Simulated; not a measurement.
# LaH3O3 — 17O NMR of the central transition

Cell: a computed structure from the Materials Project (it need not be an observed phase), taken as it stands.

Space group P2_1/m (No. 11); a = 6.5153, b = 3.8330, c = 6.5324 Å, β = 119.89°.

```csv
site,Wyckoff,site symmetry,x,y,z
La,2e,m,0.8333,0.7500,0.1674
H3,2e,m,0.7742,0.7500,0.6424
H4,2e,m,0.3635,0.7500,0.2221
H5,2e,m,0.3593,0.7500,0.6328
O9,2e,m,0.8900,0.7500,0.8088
O10,2e,m,0.4174,0.7500,0.1086
O11,2e,m,0.1921,0.7500,0.5808
```

One atom of each set is listed.

All values are calculated (DFT, PBE, plane waves and PAW, scalar-relativistic, 420 eV cutoff, Γ-centred 4×6×4 k-points, Fermi–Dirac smearing 0.02 eV), not measured.

17O has I = 5/2 and Q = -25.58 mb (Pyykkö 2018); at 35.2 T its Larmor frequency is ν₀ = 203.3 MHz. Only the quadrupole interaction is simulated: positions count from each site's isotropic chemical shift, and J coupling is left out, as are shift anisotropy and dipolar coupling, which fast spinning averages.

Question: Simulate the second-order pattern (fast magic-angle spinning, Gaussian broadening 0.1 kHz) of site O11 (1 H at 0.97 Å; also 3 La at 2.54–2.58 Å).

Answer: The calculation gives C_Q = -7.71 MHz and η = 0.05, so ν_Q = 1.16 MHz and the centre of gravity lies at -8.64 ppm (-1.76 kHz).

(offset (kHz), height): (-4.543, 0), (-4.361, 3), (-4.179, 5), (-3.997, 5), (-3.815, 5), (-3.633, 6), (-3.451, 6), (-3.269, 6), (-3.087, 6), (-2.905, 10), (-2.723, 73), (-2.541, 58), (-2.359, 43), (-2.176, 39), (-1.994, 37), (-1.812, 36), (-1.630, 36), (-1.448, 38), (-1.266, 41), (-1.084, 47), (-0.902, 59), (-0.720, 100), (-0.538, 33), (-0.356, 0)

At O11 V_zz points along its bond to H (within 3°).

Time and hardware: the run behind this (14 atoms in its input) took 13 s (wall time) on one thread of Intel Xeon 6975P-C (Granite Rapids). Command: `dft run input.yaml --threads 1 --pin off --max-ram 2560MiB --backend cpu --events-out ev --progress --plain --runs-dir out`. The host was shared, and the program was a development build.
